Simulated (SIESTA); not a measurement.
ZnCdSeS under changes of volume

One of the cells (25.439 Å³/atom); the others are scaled copies at fixed shape and fractional positions:

```
Cd Se Zn S
1.0
     4.13473    0.00000    0.00000
    -2.06736    3.58078    0.00000
     0.00000    0.00000    6.87287
Cd Se Zn S
1 1 1 1
Direct
  0.00000 0.00000 0.51697
  0.33333 0.66667 0.35357
  0.33333 0.66667 0.98950
  0.00000 0.00000 0.89196
```

The cell comes from a database or a generator and needn't be the stable form of this composition.

| Item | Value |
| --- | --- |
| Program | SIESTA 5.4.2 |
| Functional | PBE |
| Potentials or basis | PseudoDojo 0.4 standard (PBE files) |
| Basis | DZP (energy shift 0.003 Ry; two zetas on semicore shells) |
| Grid cutoff | 800 Ry |
| Energy shift | 0.003 Ry |
| k mesh | 8 × 8 × 4 |
| Occupations | fermi-dirac, width 0.05 eV |
| Spin | no spin polarisation |

```csv
volume (Å³/atom),energy over the lowest point (meV/atom),pressure (GPa),gap on the mesh (eV),largest force (eV/Å)
23.444,15.15,3.9,0.97,0.195
23.943,5.31,2.4,0.90,0.133
24.442,0.00,1.1,0.82,0.106
25.439,0.55,-1.1,0.69,0.113
25.938,5.67,-2.1,0.62,0.132
26.437,?,?,?,?
```

What does the run at 26.437 Å³/atom give?

Energy over the lowest point 13.60 meV/atom; pressure -3.0 GPa; gap on the mesh 0.56 eV; largest force 0.156 eV/Å.

Worked out: A Birch-Murnaghan fit of order 3 (a polynomial in V^(-2/3)) to the other rows has its minimum at 24.89 Å³/atom with B0 = V·E''(V) = 56 GPa and B' = 5.2 at fixed shape and positions, which overstates the stiffness. It gives 13.47 meV/atom at 26.437 Å³/atom, against the run's 13.60, and -dE/dV = -2.9 GPa, against -3.0. A straight line through the other rows of the gap, of slope -3.46 eV per unit of ln V (its deformation potential), extrapolates to 0.55 eV, against the run's 0.56.

Energies are extrapolated to zero smearing.

Caveats: short orbitals over semicore shells can move pressures by several GPa; the valence orbitals were made in a potential fitted to the semicore shell under them, which widens gaps by tenths of an eV or more; the basis of atomic orbitals isn't converged, which shifts pressures, moduli and gaps.

A mesh can miss the band edges. Spin-orbit coupling on Cd, Se is left out.

Timing: 6 timed runs behind this (PBE single point; inputs of 4 atoms) took 66 to 69 s of wall time each (median 68 s), on one thread of Arm Neoverse V2. Launch command of the longest: `siesta < ZnCdSeS.fdf > ZnCdSeS.out 2>&1`. The hosts were shared with other jobs.
